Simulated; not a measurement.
# SCF log, TeO2

The cell (12 atoms) is TeO2 in the coordinates of a database entry, unrelaxed (space group P2_12_12_1). Forces or pressure are large there, so the entry is far from the computed equilibrium and may be faulty or of a sample under other conditions. Source: COD entry 1548796; it may be a high-temperature, high-pressure or metastable form.

Level of theory: DFT, PBE, PAW, plane waves, scalar-relativistic.

Input:

```yaml
crystal:
  lattice:
    - [4.3433, 0.0, 0.0]
    - [0.0, 4.8809, 0.0]
    - [0.0, 0.0, 8.5668]
  atoms:
    - { symbol: Te, position: [0.13698, 0.96976, 0.10122] }
    - { symbol: Te, position: [0.63698, 0.53024, 0.89878] }
    - { symbol: Te, position: [0.86302, 0.46976, 0.39878] }
    - { symbol: Te, position: [0.36302, 0.03024, 0.60122] }
    - { symbol: O, position: [0.1778, 0.7704, 0.2822] }
    - { symbol: O, position: [0.6778, 0.7296, 0.7178] }
    - { symbol: O, position: [0.8222, 0.2704, 0.2178] }
    - { symbol: O, position: [0.3222, 0.2296, 0.7822] }
    - { symbol: O, position: [0.7347, 0.8602, 0.0379] }
    - { symbol: O, position: [0.2347, 0.6398, 0.9621] }
    - { symbol: O, position: [0.2653, 0.3602, 0.4621] }
    - { symbol: O, position: [0.7653, 0.1398, 0.5379] }
hamiltonian:
  xc: pbe
  pseudopotentials: { kind: paw }
basis:
  ecutwfc: 420
kpoints:
  mp_grid: { grid: [5, 4, 3] }
scf:
  occupations: { method: fixed }
  lower_state_search: "off"
  max_iter: 60
output:
  forces: true
  stress: true
```

Command:
```sh
dft run input.yaml --threads 2 --pin off --max-ram 5120MiB --backend cpu --events-out ev --progress --plain --runs-dir out
```

Output (shortened):

```
Pseudopotentials: kind: paw
Pseudopotential: Te, paw, valence charge 16, recommended cutoff 420 eV (normal), Te.paw
Pseudopotential: O, paw, valence charge 6, recommended cutoff 420 eV (normal), O.paw
Functional definition: PBE
Crystal: 12 atoms, lattice volume = 181.609 Å³
Basis set: ecut = 420 eV, 3531 PW (Γ), exchange–correlation on 60×72×120 points (8 copies of the dense FFT grid, shifted against one another)
Bands: 68, of which v1, the nominal top of the filled ones, is band 56 counted from 1 (55 counted from 0)
Symmetry: 4 space group operations
Space group: P212121 (ITA 19), of the structure as read, at distance tolerance 5.7e-5 Å
k-points: 18 of 60 (time reversal used)
Non-local potential: Te, projectors of the file, l = 0: 2, l = 1: 2, l = 2: 2, l = 3: 2
Non-local potential: O, projectors of the file, l = 0: 2, l = 1: 2, l = 2: 1
Initial density: superposition of atomic densities (neutral atoms: chi_scale 0, normalization atom), corrected by the library's trained network
Initial wavefunctions: pseudopotential atomic-orbital guess
Functional: x = pbe(κ = 0.804, μ = 0.2195149727645171), c = pbe(β = 0.06672455060314922)
SCF iter   1: F=—  HF=-32450.955676 eV  |F-HF|=—  |Δ(HF+E_count)|=         —  Δρ=3.24e-3  dr2=9.29e-3  ethr=1.77e-3  ⟨swp⟩=5.0  Hψ=4467  notcnv=0  defer=179
preconditioner: auto → Resta (q_TF=auto, 2.517 Å⁻¹)  ε∞=4.4  [insulator: Δε(μ)=3.215 eV  Ē_g=12.621 eV  n_scr=46 (ndim 8)  ℏωp=23.4 eV  f_vac=0.072  ε∞_Penn≈4.4]
SCF iter   2: F=—  HF=-32450.956136 eV  |F-HF|=—  |Δ(HF+E_count)|=   4.60e-4  Δρ=1.71e-3  dr2=2.40e-3  ethr=8.30e-6  ⟨swp⟩=2.0  Hψ=2412  notcnv=0  defer=180
SCF iter   3: F=—  HF=-32450.957288 eV  |F-HF|=—  |Δ(HF+E_count)|=   1.15e-3  Δρ=7.00e-4  dr2=7.17e-4  ethr=2.14e-6  ⟨swp⟩=2.1  Hψ=1624  notcnv=0  defer=162
automatic band count: iteration 3 solves 67 bands in place of 68: the levels show a gap, and the empty bands left out lie too high to hold charge; the band table lists the bands solved (type scf.n_extra_bands for more)
SCF iter   4: F=—  HF=-32450.957521 eV  |F-HF|=—  |Δ(HF+E_count)|=   2.32e-4  Δρ=2.06e-4  dr2=6.86e-5  ethr=6.40e-7  ⟨swp⟩=2.0  Hψ=1642  notcnv=0  defer=162
SCF iter   5: F=—  HF=-32450.957351 eV  |F-HF|=—  |Δ(HF+E_count)|=   1.70e-4  Δρ=9.39e-5  dr2=1.58e-5  ethr=6.12e-8  ⟨swp⟩=3.0  Hψ=2118  notcnv=0  defer=121
SCF iter   6: F=—  HF=-32450.957361 eV  |F-HF|=—  |Δ(HF+E_count)|=   1.06e-5  Δρ=5.84e-5  dr2=4.76e-6  ethr=1.41e-8  ⟨swp⟩=3.0  Hψ=2118  notcnv=0  defer=121
SCF iter   7: F=—  HF=-32450.957361 eV  |F-HF|=—  |Δ(HF+E_count)|=   3.82e-7  Δρ=1.40e-5  dr2=3.51e-7  ethr=4.25e-9  ⟨swp⟩=2.0  Hψ=1649  notcnv=0  defer=121
SCF iter   8: F=-32450.957361 eV  HF=-32450.957361 eV  |F-HF|=1.50e-8  |Δ(HF+E_count)|=   2.14e-7  Δρ=2.56e-6  dr2=1.40e-8  ethr=8.93e-11  ⟨swp⟩=5.0  Hψ=4338  notcnv=0
SCF 1 converged in 8 iterations: F = -32450.957361 eV  dr2 = 1.40e-8
  greatest PAW one-centre occupation: 0.998 electrons in one spin orbital (limit 2), on the Te atom at site 3 (counted from 0), in its partial waves of l = 2
SCF converged after 8 iterations
Free energy (F): -32450.957361 eV
Harris-Foulkes:  -32450.957361 eV  (|F-HF|=1.50e-8)
Internal energy: -32450.957361 eV  (E = F + TS)
E sigma→0 (E₀):  -32450.957361 eV
Fermi energy:    7.648567 eV
--- Per-component energies (eV) ---
  E_band       = -1133.078150
  E_kinetic    = 2135.849119
  E_local      = -8179.757089  (includes V_loc(G=0)·N_el)
  E_nonlocal   = -855.790987
  E_hartree    = 4373.583857
  E_xc         = -1088.454825
  E_vxc        = -1171.115298  (∫ρ·V_xc dr)
  E_paw        = -19917.503230  (= ΣΔE_a)
  E_vpaw       = -1809.449863  (= ΣTr[D̂ρ^β])
  E_aug_tail   = 0.018661  (compensation charges beyond the density's cutoff)
  E_ewald      = -8918.902868
  E_smearing   = -0.000000  (= −TS)
  E_closure    = 0.000000  (closes the sum)
  Σ components = -32450.957361   (vs F -32450.957361, Δ=0.00e0)
--- Forces (eV/Å), atoms counted from 1 ---
  atom   1  Te     0.56052401     1.00759029    -0.37685868
  atom   2  Te     0.56052401    -1.00759029     0.37685868
  atom   3  Te    -0.56052401     1.00759029     0.37685868
  atom   4  Te    -0.56052401    -1.00759029    -0.37685868
  atom   5  O      0.18301429    -0.41196191     0.76608609
  atom   6  O      0.18301429     0.41196191    -0.76608609
  atom   7  O     -0.18301429    -0.41196191    -0.76608609
  atom   8  O     -0.18301429     0.41196191     0.76608609
  atom   9  O     -0.60896292     0.08850750    -0.00488335
  atom  10  O     -0.60896292    -0.08850750     0.00488335
  atom  11  O      0.60896292     0.08850750     0.00488335
  atom  12  O      0.60896292    -0.08850750    -0.00488335
  max |Σ_I F_I| component: 2.22e-16 eV/Å
--- Stress (GPa, compression-positive) ---
        7.926263       0.000000      -0.000000
        0.000000       7.699087       0.000000
       -0.000000       0.000000       9.181754
  P = ⅓ Tr σ = 8.2690 GPa (82.690 kbar)
```

Gaps of semilocal functionals run low against measured ones.

The run took 8.8 s on 2 threads of Arm Neoverse V2 (shared host), peak memory 0.47 GiB.
